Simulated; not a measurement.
Band gaps in eV at fixed geometries, by all-electron LAPW (scalar-relativistic unless marked SOC). Gaps are the smallest found on the k mesh and a high-symmetry path, without spin polarisation; semilocal functionals give too small gaps, and those under 0.4 eV may close off the mesh.

Columns without SOC leave out spin–orbit coupling, which matters for heavy atoms.

Geometries are held fixed; prototypes and MP cells needn't be known phases:

KH: Fm-3m, a = 5.70 Å, b = 5.70 Å, c = 5.70 Å, α = 90.00°, β = 90.00°, γ = 90.00°; K 4a (0.000 0.000 0.000), H 4b (0.500 0.000 0.000); COD 9008653, reported; 7×7×7 mesh, smearing 0.02 eV
CsBr: Fm-3m, a = 7.38 Å, b = 7.38 Å, c = 7.38 Å, α = 90.00°, β = 90.00°, γ = 90.00°; Cs 4a (0.000 0.000 0.000), Br 4b (0.500 0.000 0.000); rocksalt type, relaxed by us; 10×10×10 mesh, smearing 0.03 eV
RbBr: Fm-3m, a = 6.86 Å, b = 6.86 Å, c = 6.86 Å, α = 90.00°, β = 90.00°, γ = 90.00°; Rb 4a (0.000 0.000 0.000), Br 4b (0.500 0.000 0.000); COD 1010048, reported, may be off; 6×6×6 mesh, smearing 0.02 eV
PbSe: Fm-3m, a = 6.12 Å, b = 6.12 Å, c = 6.12 Å, α = 90.00°, β = 90.00°, γ = 90.00°; Pb 4a (0.000 0.000 0.000), Se 4b (0.500 0.000 0.000); COD 9008695, reported; 9×9×9 mesh, smearing 0.01 eV
AgBr: Fm-3m, a = 5.78 Å, b = 5.78 Å, c = 5.78 Å, α = 90.00°, β = 90.00°, γ = 90.00°; Ag 4a (0.000 0.000 0.000), Br 4b (0.500 0.000 0.000); MP-relaxed cell mp-23231; 7×7×7 mesh, smearing 0.02 eV

```tsv
compound	PBE	LDA	PBEsol	r²SCAN	PBE + SOC
KH (Fm-3m)	3.43	3.07	3.25	3.88	–
CsBr (Fm-3m)	4.28	3.88	4.16	?	4.12
RbBr (Fm-3m)	?	3.95	4.21	?	4.20
PbSe (Fm-3m)	0.29	–	–	–	–
AgBr (Fm-3m)	0.68	?	0.51	1.30	0.59
```

Task: Give the missing entry: row "RbBr (Fm-3m)", column "r²SCAN".

Result: 4.97.

Task: Give the missing entry: row "CsBr (Fm-3m)", column "r²SCAN".

Result: 4.84.

Task: Give the missing entry: row "RbBr (Fm-3m)", column "PBE".

Result: 4.36.

Task: Fill in "LDA" for the row "AgBr (Fm-3m)".

Result: 0.38.

Time and hardware: 20 timed runs behind this (inputs of 2 atoms) took 2.3 s to 2.2 min of wall time each (median 11 s), on one thread of various Arm Neoverse and Intel Xeon processors (where recorded). Launch command of the longest: `dft run input.yaml --threads 1 --pin off --max-ram 2048MiB --backend cpu --events-out ev --progress --plain --runs-dir out`. Some hosts were shared, and the program was a development build.
